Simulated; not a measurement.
# HgS (F-43m): further runs

Runs on HgS. Level: PBEsol. Tasks: phonons, elastic constants.

Program: an electronic-structure code. These are calculated values, not measurements. Logs are shortened: lines on timing, memory, paths and dates and some standing lists are left out, and cuts for length are marked.

### 1 Starting point

The structure is cubic, space group F-43m (No. 216). The conventional cell has a = 5.852 Å, b = 5.852 Å, c = 5.852 Å, α = 90.00°, β = 90.00°, γ = 90.00°. Around Hg (site symmetry -43m) lie 4 S at 2.53 Å. S (site symmetry -43m) is surrounded by 4 Hg at 2.53 Å.

Measurements of this composition are mostly on another form, of space group No. 152.

### 2 Phonons, PBEsol

The input, input.yaml:

```yaml
crystal:
  lattice:
    - [0.0, 2.92585, 2.92585]
    - [2.92585, 0.0, 2.92585]
    - [2.92585, 2.92585, 0.0]
  atoms:
    - { symbol: Hg, position: [0.0, 0.0, 0.0] }
    - { symbol: S, position: [0.75, 0.75, 0.75] }
hamiltonian:
  xc: pbesol
  pseudopotentials: { kind: paw }
kpoints:
  mp_grid: { grid: [6, 6, 6] }
scf:
  occupations: { method: fermi_dirac, width: 0.05 }
phonons:
  method: dfpt
  qmesh: [2, 2, 2]
  temperatures: { t_max: 1000, t_step: 100 }
  qpath:
    path:
      - [[0.0, 0.0, 0.0], [0.5, 0.0, 0.5], [0.5, 0.25, 0.75], [0.375, 0.375, 0.75], [0.0, 0.0, 0.0], [0.5, 0.5, 0.5], [0.625, 0.25, 0.625], [0.5, 0.25, 0.75], [0.5, 0.5, 0.5], [0.375, 0.375, 0.75]]
      - [[0.625, 0.25, 0.625], [0.5, 0.0, 0.5]]
    npoints: 8
```

Potentials or basis: built-in PAW.

Started as:

```
dft run input.yaml --threads 2 --pin off --max-ram 5632MiB --backend cpu --events-out ev --progress --plain --runs-dir out
```

Log:

```text
Warning: phonons: the dynamical matrix that this run interpolates holds no multipole term above the dipole-dipole one, and a site of this crystal is no centre of inversion, so its interpolated transverse optical and acoustic branches and sound speeds can stay off near Gamma, and the density of states and the thermodynamics with them. What a run solves at a wave vector of phonons.qpoints, Gamma apart, where the deck admits one, is free of this, and under fd what a larger phonons.supercell samples
Warning: RAYON_NUM_THREADS=2 ignored (pool sized by the plan → 2); use --threads N
Engine: dft, x86_64-unknown-linux-gnu
Pseudopotentials: kind: paw
Pseudopotential: Hg, paw, valence charge 20, recommended cutoff 420 eV (normal), Hg.paw
Pseudopotential: S, paw, valence charge 6, recommended cutoff 420 eV (normal), S.paw
Functional definition: PBEsol
  exchange = pbesol_x
  correlation = pbesol_c
Crystal: 2 atoms, lattice volume = 50.094 Å³
Basis set: ecut = 420 eV, 941 PW (Γ), exchange–correlation on 60×60×60 points (8 copies of the dense FFT grid, shifted against one another)
Bands: 17, of which v1, the nominal top of the filled ones, is band 13 counted from 1 (12 counted from 0)
Symmetry: 24 space group operations
k-points: 16 of 216 (time reversal used)
Non-local potential: Hg, projectors of the file, l = 0: 3, l = 1: 2, l = 2: 2, l = 3: 1
Non-local potential: S, projectors of the file, l = 0: 2, l = 1: 2, l = 2: 2
PAW form: soft (Blöchl's): semilocal exchange-correlation on the pseudo side does not see the compensation charge
PAW frozen core: Hg, regenerated for the run's functional, and the local potential with it (the file was generated under x = pbe(κ = 0.804, μ = 0.2195149727645171), c = pbe(β = 0.06672455060314922))
PAW frozen core: S, regenerated for the run's functional, and the local potential with it (the file was generated under x = pbe(κ = 0.804, μ = 0.2195149727645171), c = pbe(β = 0.06672455060314922))
PAW one-centre angular grid: Hg, 590 points (default); XC on 64 Gauss nodes
PAW one-centre angular grid: S, 110 points (default); XC on 64 Gauss nodes
Initial density: superposition of atomic densities (neutral atoms: chi_scale 0, normalization atom), corrected by the library's trained network
Initial wavefunctions: pseudopotential atomic-orbital guess
Functional: x = pbesol(κ = 0.804, μ = 0.12345679012345678), c = pbesol(β = 0.046)
SCF iter   1: F=—  HF=-14553.275043 eV  |F-HF|=—  |Δ(HF+E_count)|=         —  Δρ=4.62e-3  dr2=1.68e-2  ethr=1.77e-3  ⟨swp⟩=5.7  Hψ=1355  notcnv=0
preconditioner: auto → none  [insulator: Δε(μ)=0.945 eV  Ē_g=11.391 eV  σ=0.050 eV  W_gap=0.68  n_scr=14 (ndim 8)  ℏωp=22.3 eV  f_vac=0.120  D(μ)=0.13/eV (n_scr^D=0)  ε∞_Penn≈4.8]
SCF iter   2: F=—  HF=-14553.270411 eV  |F-HF|=—  |Δ(HF+E_count)|=   4.63e-3  Δρ=1.26e-3  dr2=7.59e-4  ethr=6.47e-5  ⟨swp⟩=2.1  Hψ=587  notcnv=0
SCF iter   3: F=—  HF=-14553.270285 eV  |F-HF|=—  |Δ(HF+E_count)|=   1.27e-4  Δρ=5.93e-4  dr2=1.04e-4  ethr=2.92e-6  ⟨swp⟩=2.2  Hψ=404  notcnv=0
SCF iter   4: F=—  HF=-14553.270295 eV  |F-HF|=—  |Δ(HF+E_count)|=   1.05e-5  Δρ=2.47e-4  dr2=1.74e-5  ethr=4.01e-7  ⟨swp⟩=2.8  Hψ=475  notcnv=0
SCF iter   5: F=—  HF=-14553.270308 eV  |F-HF|=—  |Δ(HF+E_count)|=   1.33e-5  Δρ=3.06e-5  dr2=2.55e-7  ethr=6.71e-8  ⟨swp⟩=2.9  Hψ=432  notcnv=0
SCF iter   6: F=—  HF=-14553.270312 eV  |F-HF|=—  |Δ(HF+E_count)|=   3.99e-6  Δρ=3.23e-6  dr2=3.37e-9  ethr=9.80e-10  ⟨swp⟩=2.1  Hψ=391  notcnv=0
SCF iter   7: F=—  HF=-14553.270312 eV  |F-HF|=—  |Δ(HF+E_count)|=   9.02e-9  Δρ=1.73e-7  dr2=1.46e-11  ethr=1.30e-11  ⟨swp⟩=2.1  Hψ=418  notcnv=0
SCF iter   8: F=-14553.270312 eV  HF=-14553.270312 eV  |F-HF|=0.00e0  |Δ(HF+E_count)|=  4.37e-11  Δρ=1.87e-8  dr2=1.32e-13  ethr=1.00e-12  ⟨swp⟩=5.9  Hψ=1124  notcnv=0
SCF 1 converged in 8 iterations: F = -14553.270312 eV  dr2 = 1.32e-13
Initial density: read from a saved state, or passed on in memory by an earlier SCF of this step, an earlier step, the calling program or the single point that the run made first
iter 1 solved again at ethr=8.10e-8 eV; its pass at ethr=3.10e-3 eV (dr2=2.11e-5 eV) is discarded
SCF iter   1: F=—  HF=-14553.270295 eV  |F-HF|=—  |Δ(HF+E_count)|=         —  Δρ=2.61e-7  dr2=4.09e-11  ethr=8.10e-8  ⟨swp⟩=3.0  Hψ=2101  notcnv=0
eigensolver tolerance schedule: the retry pair's looser diagonalisation over-reported the residual by 515272.64 of it (diagonalisation noise at an unbounded share of the residual, at the tolerance the schedule requests for it); recorded, not acted on — ethr = c·dr2/N_el stays at c = 1.0e-1
preconditioner: auto → none  [insulator: Δε(μ)=0.983 eV  Ē_g=11.402 eV  σ=0.050 eV  W_gap=0.68  n_scr=14 (ndim 8)  ℏωp=22.3 eV  f_vac=0.110  D(μ)=0.13/eV (n_scr^D=0)  ε∞_Penn≈4.8]
SCF iter   2: F=—  HF=-14553.270312 eV  |F-HF|=—  |Δ(HF+E_count)|=   1.72e-5  Δρ=2.25e-7  dr2=4.65e-11  ethr=1.00e-12  ⟨swp⟩=3.6  Hψ=631  notcnv=0
SCF iter   3: F=-14553.270312 eV  HF=-14553.270312 eV  |F-HF|=9.09e-12  |Δ(HF+E_count)|=  1.09e-11  Δρ=1.07e-7  dr2=7.79e-12  ethr=1.00e-12  ⟨swp⟩=2.9  Hψ=856  notcnv=0
SCF 2 converged in 3 iterations: F = -14553.270312 eV  dr2 = 7.79e-12
k-points: 46 of 216 (irreducible under 4 space group operations, time reversal used)
iter 1 solved again at ethr=6.19e-8 eV; its pass at ethr=3.10e-3 eV (dr2=1.61e-5 eV) is discarded
SCF iter   1: F=—  HF=-14553.269405 eV  |F-HF|=—  |Δ(HF+E_count)|=         —  Δρ=7.96e-7  dr2=4.11e-10  ethr=6.19e-8  ⟨swp⟩=3.1  Hψ=5670  notcnv=0  defer=88
eigensolver tolerance schedule: the retry pair's looser diagonalisation over-reported the residual by 39137.02 of it (diagonalisation noise at 3.59 of the residual, at the tolerance the schedule requests for it); recorded, not acted on — ethr = c·dr2/N_el stays at c = 1.0e-1
preconditioner: auto → none  [insulator: Δε(μ)=0.000 eV  Ē_g=11.398 eV  n_scr=14 (ndim 8)  ℏωp=22.3 eV  f_vac=0.110  ε∞_Penn≈4.8]
SCF iter   2: F=—  HF=-14553.269408 eV  |F-HF|=—  |Δ(HF+E_count)|=   3.35e-6  Δρ=3.23e-7  dr2=7.81e-11  ethr=1.00e-12  ⟨swp⟩=4.2  Hψ=3600  notcnv=0
SCF iter   3: F=-14553.269408 eV  HF=-14553.269408 eV  |F-HF|=1.82e-12  |Δ(HF+E_count)|=  1.64e-11  Δρ=1.49e-7  dr2=4.79e-12  ethr=1.00e-12  ⟨swp⟩=1.1  Hψ=1765  notcnv=0
WARN: a fill by count may have filled part of one level: at k-index 0 the highest filled band, 8.221399 eV, and the lowest empty band, 8.221399 eV, stand 5.329e-15 eV apart, within the solve's uncertainty, 1.000e-5 eV. If they are one level, whatever splits it, however little, can move the result. A smearing (`scf.occupations.method` with a `width`) well over the split that the run's distortions make, where the deck can take one, can fill the level evenly. On an open shell (a free atom, a radical) an even fill, a smearing's or one that the run's symmetry operations hold, can lie tenths of an eV above a state that splits the level, and an energy difference taken against it is then off by as much. To look for that state on an open shell, re-run with `crystal.symmetry.detect: false`, without `crystal.symmetry.time_reversal: true` (on a non-collinear deck from a starting moment too), where the deck allows it, and compare the energies; that run can end on one of several states, or fail to converge. If the gap is true, a tighter SCF threshold (`scf.convergence.dr2_threshold`, or `saddle.dr2_threshold`, `phonons.dr2_threshold` by `fd` or `hamiltonian.hubbard.lr.dr2_threshold` where that key governs the SCF) lowers that uncertainty; where it stays it is the eigensolver's: a larger `scf.n_extra_bands` or, on support functions, `scf.eigensolver.kind: davidson` lowers it. See `scf.occupations.method`, Limitations, in the input reference
SCF 3 converged in 3 iterations: F = -14553.269408 eV  dr2 = 4.79e-12
NSCF: frozen V_eff on 21 k-points
phonons: the run's symmetry doesn't show that the Born effective charges vanish, and it interpolates frequencies without the dipole-dipole term. In a polar insulator or semiconductor they then lack LO-TO splitting, and the branches near Gamma, sound speeds, density of states, thermodynamics and thermal conductivity can be off. Where the input admits it, phonons.dielectric: true or phonons.non_analytic_term supplies the term (a sheet's or wire's own needs phonons.isolated: true). The run goes on without its unit cell's response to a homogeneous field, whose tensors the term is made of, since a DFPT response about bands that are each full or empty needs each spin channel's highest filled band to stand apart from its lowest empty one at every k-point that it solves. Channel 0 fills its lowest 13 bands, and at k = (0, 0, 0) (k in fractional coordinates) the highest filled band, 8.221399 eV, and the lowest empty band, 8.221399 eV, cannot be told apart: 5.329e-15 eV apart, within the solve's uncertainty, 1.000e-5 eV. If they are one level, only part of it is filled, and the response would follow whichever part the eigensolver returned. If the two levels are distinct, lower that uncertainty (tighten scf.convergence.dr2_threshold (if unset, the value in force may already be tighter than the key's default, set by another part of the input; each SCF's setup event in the run's event stream (--events-out) reports it as dr2_threshold_ev); where that does not lower it, raise scf.n_extra_bands). Where the level is cut at k + q alone, scf.occupations.method: fixed can fill it evenly if scf.n_extra_bands reaches past it. Otherwise scf.occupations.method: fermi_dirac with the default scf.occupations.width fills such a level evenly, which leaves it partly filled; phonons of such a state are solved with smeared occupations, and only at a wavevector that carries the k mesh onto itself, and their frequencies are to be checked against a denser k mesh; the response to a homogeneous field is undefined for such a state. See scf.occupations.method, Limitations, in the input reference. phonons.dielectric: true is no way round that: under method: fd it ends the run on it; phonons.dielectric: false leaves the calculation out
NSCF: frozen V_eff on 16 k-points
NSCF: frozen V_eff on 30 k-points
DFPT response loops at q = (0, 0, 0) (fractional): preconditioner auto → Kerker (q_TF=auto, 2.446 Å⁻¹) (partly filled bands, converged f_vac=0.110); β = 1.00, the filter's whole step (`scf.mixing.beta` (0.50) is not read by the response loops under this deck's `scf.mixing.preconditioner`; to damp them name `kerker` or `kerker_dos`, under which they read `scf.mixing.beta`, and type it under 1.00, their step now; both keys bind the ground state too); Broyden in place of MSR1
NSCF: frozen V_eff on 136 k-points
DFPT response loops at q = (0, 0, -0.5) (fractional): mixed as the last ones told, above
NSCF: frozen V_eff on 92 k-points
DFPT response loops at q = (0, -0.5, -0.5) (fractional): mixed as the last ones told, above
SCF converged after 8 iterations
Free energy (F): -14553.270312 eV
Harris-Foulkes:  -14553.270312 eV  (|F-HF|=0.00e0)
Internal energy: -14553.269305 eV  (E = F + TS)
E sigma→0 (E₀):  -14553.269809 eV
Entropy (-TS):   -0.001007 eV (-0.504 meV/atom)
Fermi energy:    8.259253 eV
--- Per-component energies (eV) ---
  E_band       = -496.738650
  E_kinetic    = 709.166852
  E_local      = -3430.569907  (includes V_loc(G=0)·N_el)
  E_nonlocal   = 105.452197
  E_hartree    = 1457.084112
  E_xc         = -314.163160
  E_vxc        = -347.898423  (∫ρ·V_xc dr)
  E_paw        = -10384.293799  (= ΣΔE_a)
  E_vpaw       = -447.058508  (= ΣTr[D̂ρ^β])
  E_aug_tail   = 0.000918  (compensation charges beyond the density's cutoff)
  E_ewald      = -2696.337119
  E_core_change = 0.390601  (= ΣΔE_core)
  E_smearing   = -0.001007  (= −TS)
  E_closure    = -0.000000  (closes the sum)
  Σ components = -14553.270312   (vs F -14553.270312, Δ=0.00e0)
--- Band table (eV; the first three rows and the last of 16) ---
  k-point 0: bands = ["-106.0729", "-54.4895", "-54.4895", "-54.4895", "-5.0749", "1.0934", "1.0934", "1.0934", "2.0140", "2.0140", "7.6688", "8.2214", "8.2214", "8.2214", "14.1199", "14.1199", "14.1199"]
  k-point 1: bands = ["-106.0729", "-54.4898", "-54.4896", "-54.4896", "-4.9410", "1.1449", "1.1563", "1.1563", "2.0112", "2.0112", "6.2148", "7.9609", "7.9609", "9.2045", "13.5962", "14.4591", "14.4591"]
  k-point 2: bands = ["-106.0729", "-54.4902", "-54.4897", "-54.4897", "-4.6619", "1.2621", "1.2621", "1.5041", "2.0433", "2.0433", "4.2391", "7.4695", "7.4695", "9.6930", "14.1481", "14.8382", "14.8382"]
  k-point 15: bands = ["-106.0729", "-54.4903", "-54.4900", "-54.4899", "-4.3318", "1.3707", "1.6143", "1.7872", "2.0646", "2.7116", "3.0851", "5.4724", "5.8581", "11.8395", "12.6538", "15.8183", "16.0832"]
--- Phonons (Γ-DFPT): 2 representative perturbations + reference (Σ response iterations 6) ---
  ASR residual: 1.518e-6 → 0.000e0 eV/Å²; symmetrization residual: 2.234e-6 eV/Å²
  ASR residual per site (eV/Å²): 8.02e-7 1.52e-6
  Γ frequencies (cm⁻¹): 0.00 0.00 0.00 176.16 176.16 176.16
--- Phonons (arbitrary-q DFPT): 3 irreducible q on the 2×2×2 mesh ---
  q = [0.0000, 0.0000, 0.0000] (star 1, of the zone-centre solve; hermiticity 1.42e-6, symmetrization 1.27e-12): 0.00 0.00 0.00 176.16 176.16 176.16
  q = [0.0000, 0.0000, -0.5000] (star 4, 2 solved perturbations on 68 of 216 k-point pairs; hermiticity 9.35e-7, symmetrization 1.65e-13): 22.58 22.58 91.43 222.95 222.95 291.19
  q = [0.0000, -0.5000, -0.5000] (star 3, 4 solved perturbations in 152 linear systems a pass and spin channel, the states on 46 of 216 k-point pairs; hermiticity 1.88e-6, symmetrization 8.30e-13): 21.51 21.51 100.69 262.23 262.23 276.27
  sum rule: each row above includes the acoustic sum rule's correction from the zone centre's row sums; it moved no ω² by more than (0.11 cm⁻¹)²
  mesh force constants: q→R imaginary residual 4.62e-17; ASR residual 1.518e-6 → 0.000e0 eV/Å²; symmetrization residual 3.553e-15 eV/Å²
  interpolated dispersion: 82 rows × 6 modes
  density of states and harmonic sums: on the 18×18×18 q-mesh, interpolated from the force constants of a 2×2×2 supercell (no non-analytic term)
  largest difference from the sums on the solved wave vectors: F 5.81e-2 eV, S 9.03e-5 and C_V 3.23e-5 eV/K
  zero-point energy: 0.054808 eV/cell   skipped modes (ω ≤ 0): 3   left out of the sums: 8.57e-5 of the cell's modes: C_V's classical limit lies that fraction below 3 k_B per atom; for a crystal, a wire or a layer, F and S can be off by more, and a phonons.interpolated_qmesh denser along its periods is the remedy for the sampling
```

It took 34 s on 2 threads of Intel Xeon at 2.50GHz (Skylake/Cascade Lake), shared host; peak memory 0.56 GiB.

What came out:

- Free energy: -14553.2703 eV
- Band gap on the k mesh: none (metal or under the smearing width)
- Highest phonon frequency: 291 cm⁻¹

Phonon frequencies in cm⁻¹ (negative: imaginary):
```
                q point            frequencies
  (0.000, 0.000, 0.000)      0 0 0 176 176 176
 (0.000, 0.000, -0.500)   23 23 91 223 223 291
(0.000, -0.500, -0.500)  22 22 101 262 262 276
```

Caveat: the q mesh is small, so phonon branches between its points and thermal values are rough; the PAW data sets come from PBE, with cores solved anew for the run's functional, which leaves a small shift of forces and pressure. The run has no spin-orbit coupling, so splittings on Hg are missing.

### 3 Elastic constants, PBEsol

The input, input.yaml:

```yaml
crystal:
  lattice:
    - [0.0, 2.92585, 2.92585]
    - [2.92585, 0.0, 2.92585]
    - [2.92585, 2.92585, 0.0]
  atoms:
    - { symbol: Hg, position: [0.0, 0.0, 0.0] }
    - { symbol: S, position: [0.75, 0.75, 0.75] }
hamiltonian:
  xc: pbesol
  pseudopotentials: { kind: paw }
kpoints:
  mp_grid: { grid: [6, 6, 6] }
scf:
  occupations: { method: fermi_dirac, width: 0.05 }
output:
  forces: true
  stress: true
elastic:
  mode: relaxed_ion
  stencil: two_point
```

Potentials or basis: built-in PAW.

Started as:

```
dft run input.yaml --threads 2 --pin off --max-ram 5632MiB --backend cpu --events-out ev --progress --plain --runs-dir out
```

Log:

```text
Warning: RAYON_NUM_THREADS=2 ignored (pool sized by the plan → 2); use --threads N
[... 7 set-up lines as earlier in the session ...]
Crystal: 2 atoms, lattice volume = 50.094 Å³
Basis set: ecut = 420 eV, 941 PW (Γ), exchange–correlation on 60×60×60 points (8 copies of the dense FFT grid, shifted against one another)
Bands: 17, of which v1, the nominal top of the filled ones, is band 13 counted from 1 (12 counted from 0)
[... 164 lines left out ...]
--- Elastic constants: 2 strain directions × 2 members + reference (group order 24) ---
  dense FFT box of the reference and of every strained cell: 30×30×30
  strains applied: 11, 23; error gains: componentwise 1.00 (the most a stress slope's error grows in a printed constant), spectral 1.73 (1 for all six strains in a standard setting)
  C = ∂σ_k/∂η_j (tension-positive GPa; Voigt order 11 22 33 23 13 12):
        73.725     59.346     59.346     -0.000     -0.000     -0.000
        59.346     73.725     59.346     -0.000      0.000      0.000
        59.346     59.346     73.725     -0.000      0.000      0.000
        -0.000      0.000      0.000     23.047      0.000      0.000
         0.000      0.000     -0.000     -0.000     23.047     -0.000
         0.000     -0.000     -0.000      0.000     -0.000     23.047
  reference stress σ⁰ (GPa):     -0.810     -0.810     -0.810     -0.000      0.000      0.000
  C* (energy form; C + prestress term) asymmetry max|C*_kj − C*_jk| = 7.105e-15 GPa — a small one proves nothing (zero by symmetry where the batch's group is 432, −43m or m−3m); a large one is finite-difference/SCF noise where every solve meets its electron count
  moduli (Voigt/Reuss/Hill, GPa): K = 64.14/64.14/64.14   G = 16.70/12.24/14.47   E = 40.38   ν = 0.395
  mechanically stable: yes (min eigenvalue of sym C = 14.38 GPa)
  strain η (Voigt 11):  stress-route row diagonal C_11 = 73.72 GPa, energy-path curvature d²(F+E_count+ΔE)/dδ²/Ω₀ = 73.83 GPa
         δ    σ_11 (GPa)             F (eV)   n_scf  n_hpsi   n_pw
    -2.000e-3      -0.9577      -14553.2697680       7    9364    994   relax 0 steps, max|allowed force component| 5.61e-17 eV/Å
     2.000e-3      -0.6628      -14553.2707774       6    8229   1002   relax 0 steps, max|allowed force component| 5.40e-17 eV/Å
  strain η (Voigt 23):  stress-route row diagonal C_44 = 23.05 GPa, energy-path curvature d²(F+E_count+ΔE)/dδ²/Ω₀ = 23.50 GPa
         δ    σ_23 (GPa)             F (eV)   n_scf  n_hpsi   n_pw
    -2.000e-3      -0.0461      -14553.2703060       6   11315   1002   relax 3 steps, max|allowed force component| 1.39e-7 eV/Å
     2.000e-3       0.0461      -14553.2703060       6   11043   1002   relax 2 steps, max|allowed force component| 9.59e-9 eV/Å
```

elastic_members.tsv:

```text
# convention: tension-positive GPa; Voigt order 11 22 33 23 13 12; engineering shear strains; stresses and constants hold the Pulay correction, whose part of sigma0, of c and of each member's stress the lines and columns named pulay_correction_..._gpa give (of c_energy it is that of c and, on the columns of strains 1 to 3, that of sigma0; of a layer's constants it is that of c in the plane, times a tenth of its plane spacing in ang); where a line pulay_correction_withheld stands none holds it
[... 10 lines left out ...]
3	2.0000000000e-3	-8.0983930107e-1	-8.0963186271e-1	-8.0963186271e-1	4.6094489119e-2	1.8519406581e-15	-1.0430039008e-15	-1.4553270306e4	-1.4553269803e4	6	11043	1002	2	9.5930040434e-9	0.0000000000e0	-2.3960159809e-2	-2.3854967968e-2	-2.3854967968e-2	-6.5919588163e-5	2.7650839075e-18	-8.4818524770e-20	6.6483188766e-7	0.0000000000e0
```

Wall time 22 s (2 threads of Intel Xeon at 2.50GHz (Skylake/Cascade Lake), shared host); peak memory 0.4 GiB.

What came out:

* Free energy: -14553.2703 eV
* Pressure: 0.8 GPa
* Band gap on the k mesh: none (metal or under the smearing width)
* Elastic constants C11, C12, C44: 74, 59, 23 GPa
* Voigt bulk modulus: 64 GPa

Elastic tensor in Voigt notation (GPa, in the Cartesian axes of the cell as first typed):
```
74 59 59  0  0  0
59 74 59  0  0  0
59 59 74  0  0  0
 0  0  0 23  0  0
 0  0  0  0 23  0
 0  0  0  0  0 23
```

Caveat: elastic constants of metals need much finer meshes, so these are rough; the PAW data sets come from PBE, with cores solved anew for the run's functional, which leaves a small shift of forces and pressure.
